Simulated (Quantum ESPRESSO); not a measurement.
**HgSe under changes of volume**

One of the cells (24.506 Å³/atom); the others are scaled copies at fixed shape and fractional positions:

```
Hg Se
1.0
     0.00000    2.90461    2.90461
     2.90461    0.00000    2.90461
     2.90461    2.90461    0.00000
Hg Se
1 1
Direct
  0.00000 0.00000 0.00000
  0.50000 0.50000 0.50000
```

Measurements of this composition are mostly on another form, of space group No. 216.

* Program: Quantum ESPRESSO 7.5
* Functional: PBEsol
* Potentials or basis: GBRV 1.5 PBEsol
* Cutoff: 612 eV
* Density cutoff: 4898 eV
* k mesh: 8 × 8 × 8
* Occupations: fermi-dirac, width 0.05 eV
* Spin: no spin polarisation

| volume (Å³/atom) | energy over the lowest point (meV/atom) | pressure (GPa) |
| --- | --- | --- |
| 23.035 | 0.00 | -0.6 |
| 23.525 | 3.99 | -2.0 |
| 24.015 | 11.90 | -3.2 |
| 24.506 | ? | ? |
| 24.996 | 37.53 | -5.1 |
| 25.486 | 54.42 | -5.9 |
| 25.976 | 73.56 | -6.6 |

Task: What does the run at 24.506 Å³/atom give?

Result: Energy over the lowest point 23.23 meV/atom; pressure -4.2 GPa.

Worked out: A Birch-Murnaghan fit of order 3 (a polynomial in V^(-2/3)) to the other rows has its minimum at 22.84 Å³/atom, just outside them, with B0 = V·E''(V) = 72 GPa and B' = 5.3. It gives 23.24 meV/atom at 24.506 Å³/atom, against the run's 23.23, and -dE/dV = -4.2 GPa, against -4.2.

Energies are extrapolated to zero smearing.

Run times: 7 timed runs behind this (PBEsol single point; inputs of 2 atoms) took 11 to 15 s of wall time each (median 13 s), on 2 MPI ranks of Intel Xeon Platinum 8488C (Sapphire Rapids). Launch command: `OMP_NUM_THREADS=1 mpirun -n 2 pw.x -nk 2 -in pw.in > pw.out`. The hosts were shared with other jobs.
